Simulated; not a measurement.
Si across functionals

```xyz
2
Lattice="0.0000 2.7155 2.7155 2.7155 0.0000 2.7155 2.7155 2.7155 0.0000" Properties=species:S:1:pos:R:3 pbc="T T T"
Si    2.7155    2.7155    2.7155
Si    4.0732    4.0732    4.0732
```

Atom numbers follow the list: Si1, Si2.

Conventional cell: a = 5.431 Å, b = 5.431 Å, c = 5.431 Å, α = 90.00°, β = 90.00°, γ = 90.00°. Si (atom 1) has 4 Si at 2.35 Å as nearest neighbours.

The cell is a measured one (Crystallography Open Database entry 9011998); the temperature and pressure of the measurement aren't taken into account, and nothing was relaxed.

One fixed cell is solved with several functionals by all-electron LAPW, scalar-relativistically. A positive pressure means that the functional wants a larger cell.

Sampling and basis: a Γ-centred 11×11×11 k mesh, Fermi–Dirac smearing of 0.08 eV, basis error target 0.25 meV/atom, no spin polarisation.

```
setting  P (GPa)  gap over the k mesh and a high-symmetry path (eV)  lowest level at Γ above −25 eV, from the valence-band top or, without a gap, the Fermi level (eV)
    PBE     1.97                                               0.58                                                                                             -11.96
    LDA    -1.55                                               0.48                                                                                             -11.96
 PBEsol     0.08                                               0.47                                                                                             -11.99
 r²SCAN     0.72                                               0.77                                                                                             -12.54
```

Run times: 4 timed runs behind this (inputs of 2 atoms) took 7 to 14 s of wall time each, on one thread (processor not recorded). The program was a development build.
